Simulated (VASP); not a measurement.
Runs of VASP 6.6.1 on TaRu. Symmetry: P4/mmm, No. 123, tetragonal system. Conventional cell: a = 3.053 Å, b = 3.053 Å, c = 3.389 Å, α = 90.00°, β = 90.00°, γ = 90.00°. Around Ta (site symmetry 4/mmm) lie 8 Ru at 2.74 Å and 4 Ta at 3.05 Å. Ru (site symmetry 4/mmm) is surrounded by 8 Ta at 2.74 Å and 4 Ru at 3.05 Å. 

```tsv
task	level	potentials or basis	spin	cell	k mesh	cutoff (eV)	smearing	optimiser	gap on the mesh (eV)	pressure (GPa)
single point	PBE	VASP PAW PBE potentials, release 64 (Ta_sv_GW, Ru_sv_GW)	off	as given	9 × 9 × 8	550	gaussian 0.1 eV	-	none	2.0
single point	PBE	VASP PAW PBE potentials, release 54 (Ta_pv, Ru_pv)	off	as given	9 × 9 × 8	520	gaussian 0.05 eV	-	none	3.4
band structure	RPBE+D3	VASP PAW PBE potentials, release 64 (Ta_pv, Ru_pv)	off	as given	9 × 9 × 8	520	methfessel-paxton 0.2 eV	-	-	-1.1
single point	PBE+D2	VASP PAW PBE potentials, release 64 (Ta_pv, Ru_pv)	off	cell strained at random at fixed volume	9 × 9 × 8	520	methfessel-paxton 0.2 eV	-	none	-6.0
single point	LDA	VASP PAW LDA potentials, release 64 (Ta_pv, Ru_pv)	SOC, no magnetisation	as given	7 × 7 × 6	520	fermi-dirac 0.1 eV	-	-	(a)
relaxation of the atoms	PBE+TS	VASP PAW PBE potentials, release 64 (Ta_pv, Ru_pv)	off	atoms relaxed from: atoms moved at random, drawn with an rms of 0.02 Å	9 × 9 × 8	520	gaussian 0.01 eV	LBFGS	none	-12.3
```

Task: Estimate the missing entries.

Result: (a) -9.8.

Caveats: pairwise dispersion overbinds metals, which lowers pressure and volume (some runs); atom-pairwise D2, TS and ULG terms overbind metals (some runs); the PAW data sets were made with another functional, which shifts forces and pressure a little (some runs); spin-orbit coupling is left out, which moves the levels of the heavy elements (some runs).

A k mesh can miss the band edges, and rows without SOC leave out spin-orbit coupling on Ru, Ta.

A gap of «none» marks a metal or a gap under the smearing width.

The runs don't all hold the same shells in valence.

Timing: 6 timed runs behind this (inputs of 2 atoms) took 30 s to 4.2 min of wall time each (median 58 s), on one MPI rank of Intel Xeon Platinum 8488C (Sapphire Rapids). Of these: RPBE+D3 band structure, 37 s; PBE single point (2 runs), 30 to 62 s each; LDA single point with spin-orbit coupling, 54 s; PBE+D2 single point, 98 s. Each time covers all that its run computed. The hosts were shared with other jobs, which can slow a run.
